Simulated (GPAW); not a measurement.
# ZrPbO3 (Pm-3m) in GPAW: equation of state

How stiff is ZrPbO3 in PBEsol, and what volume does it want? The cell is scaled to several volumes.

Program: GPAW 26.7.0. These are calculated values, not measurements. Logs are shortened: lines on timing, memory, paths and dates and some standing lists are left out, and cuts for length are marked. The log counts tension as positive stress, the text compression.

### 1 The crystal as given

It takes space group Pm-3m (No. 221, cubic). The conventional cell has a = 4.209 Å, b = 4.209 Å, c = 4.209 Å, α = 90.00°, β = 90.00°, γ = 90.00°. Around Pb (site symmetry m-3m) lie 12 O at 2.98 Å. Around Zr (site symmetry m-3m) lie 6 O at 2.10 Å. Around O (site symmetry 4/mmm) lie 2 Zr at 2.10 Å.

The cell is a database's computed one.

### 2 Equation of state, PBEsol

run.py

```python
from ase import Atoms
from ase.eos import EquationOfState
from ase.io import Trajectory
from ase.units import GPa
from gpaw import GPAW, PW, setup_paths

setup_paths.insert(0, '.')

atoms = Atoms(['Pb', 'Zr', 'O', 'O', 'O'],
              cell=[[4.208933, 0.0, 0.0],
                    [0.0, 4.208933, 0.0],
                    [0.0, 0.0, 4.208933]],
              scaled_positions=[[0.5, 0.5, 0.5],
                                [0.0, 0.0, 0.0],
                                [0.0, 0.5, 0.0],
                                [0.0, 0.0, 0.5],
                                [0.5, 0.0, 0.0]],
              pbc=True)

traj = Trajectory('eos.traj', 'w')
volumes, energies = [], []
for x in [0.94, 0.96, 0.98, 1.0, 1.02, 1.04, 1.06]:
    a = atoms.copy()
    a.set_cell(atoms.cell * x**(1 / 3), scale_atoms=True)
    calc = GPAW(mode=PW(800),
                xc='PBEsol',
                kpts={'size': (6, 6, 6), 'gamma': True},
                occupations={'name': 'fermi-dirac', 'width': 0.05},
                nbands=38,
                convergence={'density': 1e-05, 'energy': 1e-05},
                maxiter=150,
                txt=f'eos-{x:.2f}.txt')
    a.calc = calc
    energies.append(a.get_potential_energy(force_consistent=True))
    volumes.append(a.get_volume())
    p = -a.get_stress()[:3].mean() / GPa
    calc.write(f'eos-{x:.2f}.gpw')
    traj.write(a)
    print(f'{x:.2f} {volumes[-1]:10.4f} A^3 {energies[-1]:14.6f} eV {p:9.3f} GPa', flush=True)

v0, e0, B = EquationOfState(volumes, energies, eos='birchmurnaghan').fit()
print(f'V0 = {v0:.4f} A^3, E0 = {e0:.6f} eV, B0 = {B / GPa:.2f} GPa')
```

Potentials or basis: PAW data sets generated in the run's folder for this functional, pw.

Command:

```sh
$ gpaw-setup -f PBEsol O Pb Zr
$ OMP_NUM_THREADS=1 python run.py
```

Output:

```text
__  _  _
 | _ |_)|_||  |
 |__||  | ||/\| - 26.7.0

Input parameters:
  mode=PW(ecut=800.0),
  convergence={'density': 1e-05, 'energy': 1e-05},
  kpts=MonkhorstPack(size=(6, 6, 6), gamma=True),
  maxiter=150,
  nbands=38,
  occupations=Occupations(name='fermi-dirac', width=0.05),
  xc=XC(name='PBEsol')

Diagonalizing LCAO Hamiltonian
Converting LCAO to pw mode
    .---------.
   /|         |
  / |         |
 *  |         |
 |  |  Pb     |
 |  .---------.
 O O         /
 |/         /
 Zr---O----*

Atoms  # Å, Bohr magnetons
|   | symbol |        x |        y |        z |    initial magnetic moments |
|---|--------|----------|----------|----------|-----------------------------|
| 0 |     Pb | 2.061506 | 2.061506 | 2.061506 | ( 0.0000,  0.0000,  0.0000) |
| 1 |     Zr | 0.000000 | 0.000000 | 0.000000 | ( 0.0000,  0.0000,  0.0000) |
| 2 |      O | 0.000000 | 2.061506 | 0.000000 | ( 0.0000,  0.0000,  0.0000) |
| 3 |      O | 0.000000 | 0.000000 | 2.061506 | ( 0.0000,  0.0000,  0.0000) |
| 4 |      O | 2.061506 | 0.000000 | 0.000000 | ( 0.0000,  0.0000,  0.0000) |

Unit cell  # Å
| periodic |        x |        y |        z |  lengths |    angles |
|----------|----------|----------|----------|----------|-----------|
|      yes | 4.123012 | 0.000000 | 0.000000 | 4.123012 | 90.000000 |
|      yes | 0.000000 | 4.123012 | 0.000000 | 4.123012 | 90.000000 |
|      yes | 0.000000 | 0.000000 | 4.123012 | 4.123012 | 90.000000 |

Number of symmetries: 48
Symmetry operations  # r_c * U_cc + t_c -> r_c
|    | kind |            matrix            |
|----|------|------------------------------|
|  0 |  E   |  1, 0, 0,  0, 1, 0,  0, 0, 1 |
|  1 |  σ   |  1, 0, 0,  0, 1, 0,  0, 0,-1 |
|  2 |  σ   |  1, 0, 0,  0, 0, 1,  0, 1, 0 |
|  3 |  C4  |  1, 0, 0,  0, 0, 1,  0,-1, 0 |
|  4 |  C4  |  1, 0, 0,  0, 0,-1,  0, 1, 0 |
|  5 |  σ   |  1, 0, 0,  0, 0,-1,  0,-1, 0 |
|  6 |  σ   |  1, 0, 0,  0,-1, 0,  0, 0, 1 |
|  7 |  C2  |  1, 0, 0,  0,-1, 0,  0, 0,-1 |
|  8 |  σ   |  0, 1, 0,  1, 0, 0,  0, 0, 1 |
|  9 |  C2  |  0, 1, 0,  1, 0, 0,  0, 0,-1 |
| 10 |  C3  |  0, 1, 0,  0, 0, 1,  1, 0, 0 |
| 11 |  S6  |  0, 1, 0,  0, 0, 1, -1, 0, 0 |
| 12 |  S6  |  0, 1, 0,  0, 0,-1,  1, 0, 0 |
| 13 |  C3  |  0, 1, 0,  0, 0,-1, -1, 0, 0 |
| 14 |  C4  |  0, 1, 0, -1, 0, 0,  0, 0, 1 |
| 15 |  S4  |  0, 1, 0, -1, 0, 0,  0, 0,-1 |
| 16 |  C3  |  0, 0, 1,  1, 0, 0,  0, 1, 0 |
| 17 |  S6  |  0, 0, 1,  1, 0, 0,  0,-1, 0 |
| 18 |  σ   |  0, 0, 1,  0, 1, 0,  1, 0, 0 |
| 19 |  C4  |  0, 0, 1,  0, 1, 0, -1, 0, 0 |
| 20 |  C2  |  0, 0, 1,  0,-1, 0,  1, 0, 0 |
| 21 |  S4  |  0, 0, 1,  0,-1, 0, -1, 0, 0 |
| 22 |  S6  |  0, 0, 1, -1, 0, 0,  0, 1, 0 |
| 23 |  C3  |  0, 0, 1, -1, 0, 0,  0,-1, 0 |
| 24 |  S6  |  0, 0,-1,  1, 0, 0,  0, 1, 0 |
| 25 |  C3  |  0, 0,-1,  1, 0, 0,  0,-1, 0 |
| 26 |  C4  |  0, 0,-1,  0, 1, 0,  1, 0, 0 |
| 27 |  σ   |  0, 0,-1,  0, 1, 0, -1, 0, 0 |
| 28 |  S4  |  0, 0,-1,  0,-1, 0,  1, 0, 0 |
| 29 |  C2  |  0, 0,-1,  0,-1, 0, -1, 0, 0 |
| 30 |  C3  |  0, 0,-1, -1, 0, 0,  0, 1, 0 |
| 31 |  S6  |  0, 0,-1, -1, 0, 0,  0,-1, 0 |
| 32 |  C4  |  0,-1, 0,  1, 0, 0,  0, 0, 1 |
| 33 |  S4  |  0,-1, 0,  1, 0, 0,  0, 0,-1 |
| 34 |  S6  |  0,-1, 0,  0, 0, 1,  1, 0, 0 |
| 35 |  C3  |  0,-1, 0,  0, 0, 1, -1, 0, 0 |
| 36 |  C3  |  0,-1, 0,  0, 0,-1,  1, 0, 0 |
| 37 |  S6  |  0,-1, 0,  0, 0,-1, -1, 0, 0 |
| 38 |  σ   |  0,-1, 0, -1, 0, 0,  0, 0, 1 |
| 39 |  C2  |  0,-1, 0, -1, 0, 0,  0, 0,-1 |
| 40 |  σ   | -1, 0, 0,  0, 1, 0,  0, 0, 1 |
| 41 |  C2  | -1, 0, 0,  0, 1, 0,  0, 0,-1 |
| 42 |  C2  | -1, 0, 0,  0, 0, 1,  0, 1, 0 |
| 43 |  S4  | -1, 0, 0,  0, 0, 1,  0,-1, 0 |
| 44 |  S4  | -1, 0, 0,  0, 0,-1,  0, 1, 0 |
| 45 |  C2  | -1, 0, 0,  0, 0,-1,  0,-1, 0 |
| 46 |  C2  | -1, 0, 0,  0,-1, 0,  0, 0, 1 |
| 47 |  i   | -1, 0, 0,  0,-1, 0,  0, 0,-1 |

BZ-sampling:
  Number of BZ points: 216
  Number of IBZ points: 20

  Monkhorst-Pack size: [6, 6, 6]
  Monkhorst-Pack shift: [0.08333333333333333, 0.08333333333333333, 0.08333333333333333]

K-points  # in reciprocal-cell coordinates
|     |                                coordinates |     weight |
|-----|--------------------------------------------|------------|
|   0 | (  0.00000000,   0.00000000,   0.00000000) | 0.00462963 |
|   1 | (  0.16666667,   0.00000000,   0.00000000) | 0.02777778 |
|   2 | (  0.16666667,   0.16666667,   0.00000000) | 0.05555556 |
|   3 | (  0.16666667,   0.16666667,   0.16666667) | 0.03703704 |
|   4 | (  0.33333333,   0.00000000,   0.00000000) | 0.02777778 |
|   5 | (  0.33333333,   0.16666667,   0.00000000) | 0.11111111 |
|   6 | (  0.33333333,   0.16666667,   0.16666667) | 0.11111111 |
|   7 | (  0.33333333,   0.33333333,   0.00000000) | 0.05555556 |
|   8 | (  0.33333333,   0.33333333,   0.16666667) | 0.11111111 |
|   9 | (  0.33333333,   0.33333333,   0.33333333) | 0.03703704 |
| ... |                                            |            |
|  19 | (  0.50000000,   0.50000000,   0.50000000) | 0.00462963 |

Plane wave coefficients: 3695
Cutoff: 800.0 eV

Spin-components: 1 (collinear spins)
Bands:           38
Projectors:      27
Spin-degeneracy: 2
Datatype:        complex128

Parallelization:
  kpt:    1
  domain: 1
  band:   1

Density:
  Valence electrons: 44.0
  Components: 1
  Grid points: [27 27 27]
  Charge: 0.0  # |e|

Potential:
  Grid points: [27 27 27]

species:
  Pb:
    name:    Lead
    Z:       82.0
    valence: 14
    core:    68
    charge:  0.0  # [|e|]
    compensation charges:
      type: gauss
      rc: 0.38  # [Å]
      lmax: 2
    cutoffs:
      filter: 2.36  # [Å]
      core: 2.43  # [Å]
    projectors
    | kind |    occ | energy [eV] | rcut [Å] |
    |------|--------|-------------|----------|
    |   6s |  2.000 |     -12.024 |    1.259 |
    |   6p |  2.000 |      -3.525 |    1.275 |
    |   5d | 10.000 |     -21.194 |    1.217 |
    |    s |        |      15.187 |    1.259 |
    |    p |        |      23.686 |    1.275 |
    |    d |        |       6.017 |    1.217 |

    Using partial waves for Pb as LCAO basis

  Zr:
    name:    Zirconium
    Z:       40.0
    valence: 12
    core:    28
    charge:  0.0  # [|e|]
    compensation charges:
      type: gauss
      rc: 0.40  # [Å]
      lmax: 2
    cutoffs:
      filter: 2.39  # [Å]
      core: 1.59  # [Å]
    projectors
    | kind |    occ | energy [eV] | rcut [Å] |
    |------|--------|-------------|----------|
    |   4s |  2.000 |     -54.429 |    1.323 |
    |   5s |  2.000 |      -4.463 |    1.323 |
    |   4p |  6.000 |     -32.434 |    1.334 |
    |   5p |  0.000 |      -1.454 |    1.334 |
    |   4d |  2.000 |      -3.613 |    1.244 |
    |    d |        |      23.598 |    1.244 |

    Using partial waves for Zr as LCAO basis

  O:
    name:    Oxygen
    Z:       8.0
    valence: 6
    core:    2
    charge:  0.0  # [|e|]
    compensation charges:
      type: gauss
      rc: 0.21  # [Å]
      lmax: 2
    cutoffs:
      filter: 1.17  # [Å]
      core: 0.83  # [Å]
    projectors
    | kind |    occ | energy [eV] | rcut [Å] |
    |------|--------|-------------|----------|
    |   2s |  2.000 |     -23.808 |    0.688 |
    |   2p |  4.000 |      -8.972 |    0.598 |
    |    s |        |       3.404 |    0.688 |
    |    p |        |      18.239 |    0.598 |
    |    d |        |       0.000 |    0.619 |

    Using partial waves for O as LCAO basis

Reference energy: -671062.745950  # eV

eigensolver:
  PPCG
  Converge bands: occupied
  niter=2

density mixing:
  MSR1-Mixer
  Pratt-step length: 0.05
  Maximum mixing coefficient: 0.75
  Old densities: 10
  SVD Regularization: 0.005
  Good broyden scale: 1.0
  Trust region scale: 1.0
  Backstep threshold: 4.0
  History deletion threshold: 6.0
  Fourier metric: weight=20.0, sigma=0.015

occupation numbers:
  Fermi-Dirac:
    width: 0.0500  # eV

poisson solver:
  ecut: 6400.0  # eV

xc functional:
  name: PBEsol with 2 nearest neighbor stencil

convergence criteria:
- Maximum integral of absolute [dens]ity change: 1e-05 electrons / valence electron
- Maximum [total energy] change in last 3 cyles: 1e-05 eV / valence electron
- Maximum integral of absolute [eigenst]ate change: 4e-08 eV^2 / valence electron
maximum number of iterations: 150

SCF iterations
|iter     | |      energy | eigst |  dens |
|---------|-|-------------|-------|-------|
|iter:   1| |  -47.283081 | +0.32 |       |
|iter:   2| |  -45.495076 | -1.25 | -0.87 |
|iter:   3| |  -41.035497 | -0.67 | -0.93 |
|iter:   4| |  -40.965002 | -2.41 | -1.51 |
|iter:   5| |  -40.944111 | -3.12 | -1.74 |
|iter:   6| |  -40.944547 | -4.35 | -2.48 |
|iter:   7| |  -40.944620 | -5.42 | -2.96 |
|iter:   8| |  -40.944619c| -6.77 | -3.98 |
|iter:   9| |  -40.944619c| -7.99c| -4.47 |
|iter:  10| |  -40.944619c| -8.44c| -5.16c|

Converged in 10 steps
Energy contributions relative to reference atoms: (reference = -671062.745950)

Energy contributions:
  Kinetic:          47.950481
  Coulomb:         -52.867649
  Zero:              0.714778
  External:          0.000000
  Xc:              -36.742228
  Entropy:          -0.000000
  Spinorbit:         0.000000
  ----------------------------
  Free energy:     -40.944619
  Extrapolated:    -40.944619

dipole moment: (-38.204842, -38.204842, -38.204842)  # |e|*Ang

Fermi level: 7.341
Eigenvalues  # (at kpt = [0.000, 0.000, 0.000])
| band index |      eig [eV] | occ [0-2] |
|------------|---------------|-----------|
|          0 |       -40.414 |     2.000 |
|        ... |               |           |
|         14 |         3.692 |     2.000 |
|         15 |         3.692 |     2.000 |
|         16 |         5.215 |     2.000 |
|         17 |         5.215 |     2.000 |
|         18 |         5.215 |     2.000 |
|         19 |         5.905 |     2.000 |
[... 8 lines left out ...]
|         28 |        14.059 |     0.000 |
|         29 |        14.059 |     0.000 |
|        ... |               |           |
|         37 |        24.361 |     0.000 |

Gap: 2.321 eV
Transition (v -> c):
  (s=0, k=10, n=21, [0.50, 0.00, 0.00]) -> (s=0, k=10, n=22, [0.50, 0.00, 0.00])
No difference between direct/indirect transitions

Stress tensor  # eV/Ang^3
|         x |         y |         z |
|-----------|-----------|-----------|
| -0.006993 |  0.000000 |  0.000000 |
|  0.000000 | -0.006993 |  0.000000 |
|  0.000000 |  0.000000 | -0.006993 |

# Writing to eos-0.94.gpw (mode='')
```

Wall time 5.2 min (1 thread of Arm Neoverse V2, shared host); peak memory 0.42 GiB.

Results:

| Item | Value |
| --- | --- |
| Equilibrium volume | 14.12 Å³/atom |
| Bulk modulus | 169 GPa |
| Pressure derivative of the bulk modulus | 4.3 |

Energy against volume, from the lowest point:
| volume (Å³/atom) | energy (meV/atom) |
| --- | --- |
| 14.018 | 0.00 |
| 14.316 | 1.08 |
| 14.614 | 8.30 |
| 14.912 | 21.06 |
| 15.211 | 38.73 |
| 15.509 | 60.83 |
| 15.807 | 86.87 |

Spin-orbit coupling is left out, which matters for the levels of Pb.
